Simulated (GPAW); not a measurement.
Runs of GPAW 26.7.0 on Si. It takes space group P6/mmm (No. 191, hexagonal). Conventional cell: a = 2.621 Å, b = 2.621 Å, c = 2.466 Å, α = 90.00°, β = 90.00°, γ = 120.00°. Around Si (site symmetry 6/mmm) lie 8 Si at 2.47 to 2.62 Å. This isn't the form of Si at room conditions, which is diamond.

```csv
level,potentials or basis,optimizer,fmax,max steps,eigensolver,gap on the mesh (eV),pressure (GPa),relaxed volume (Å³/atom)
revPBE+D4,"the program's PAW data sets (release 1.2.1) made for this functional, pw",BFGS,0.05 eV/Å,100,-,none,0.1,14.22
BLYP+D4,"PAW data sets generated in the run's folder for this functional, pw",LBFGS,0.02 eV/Å,40,davidson,none,0.1,14.91
revPBE+D3(BJ),"the program's PAW data sets (release 1.2.1) made for this functional, pw",BFGS,0.02 eV/Å,60,-,none,0.0,(a)
BLYP+D3(BJ),"PAW data sets generated in the run's folder for this functional, pw",BFGS,0.02 eV/Å,100,davidson,none,0.0,14.71
```

Alike in all rows: task relaxation of cell and atoms; no spin polarisation; cell relaxed; k mesh 12 × 12 × 11; cutoff (eV) 600; smearing fermi-dirac 0.05 eV.

Question: Estimate the missing entries.

Answer: (a) 14.12.

Caveats: the real-space grid changes only in steps as the cell moves; pairwise dispersion overbinds metals, which lowers pressure and volume.

A gap of «none» marks a metal or a gap under the smearing width.

Runs at the PBE level aren't shown here.

Wall time of the runs: BLYP+D3(BJ) cell relaxation, 29 s; BLYP+D4 cell relaxation, 35 s; revPBE+D4 cell relaxation, 35 s; revPBE+D3(BJ) cell relaxation, 39 s. They ran on one thread of Arm Neoverse N1. The times give a sense of scale, and aren't a controlled comparison. The hosts were shared with other jobs.
